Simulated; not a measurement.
Input and command of a plane-wave DFT calculation:

```yaml
crystal:
  lattice:
    - [1.9953990947, 1.1520442045, 7.35967]
    - [-1.9953990947, 1.1520442045, 7.35967]
    - [0.0, -2.3040884089, 7.35967]
  atoms:
    - { symbol: Ba, position: [0.2669, 0.2669, 0.2669] }
    - { symbol: Ba, position: [0.7331, 0.7331, 0.7331] }
    - { symbol: "N", position: [0.0, 0.0, 0.0], spin: 1.0 }
basis:
  ecutwfc: 420
kpoints:
  mp_grid: { grid: [6, 6, 6] }
hamiltonian:
  xc: pbesol
scf:
  occupations: { method: gaussian, width: 0.1 }
  lower_state_search: "off"
output:
  forces: true
  stress: true
  eigenvalues: true
  populations: true
magnetization:
  spin_polarized: true
```

```bash
dft run input.yaml --threads 1 --pin off --max-ram 2560MiB --backend cpu --events-out ev --progress --plain --runs-dir out
```

Processor: Arm Neoverse V1, 1 thread, on a host shared with other jobs.

Task: Estimate time, memory and problem size.

Result: About 17 s on 1 thread of Arm Neoverse V1, on a shared host, peak memory 0.4 GiB. It solves 17 bands at 32 k points (the mesh reduced by symmetry) with about 1987 plane waves, in 18 SCF iterations.
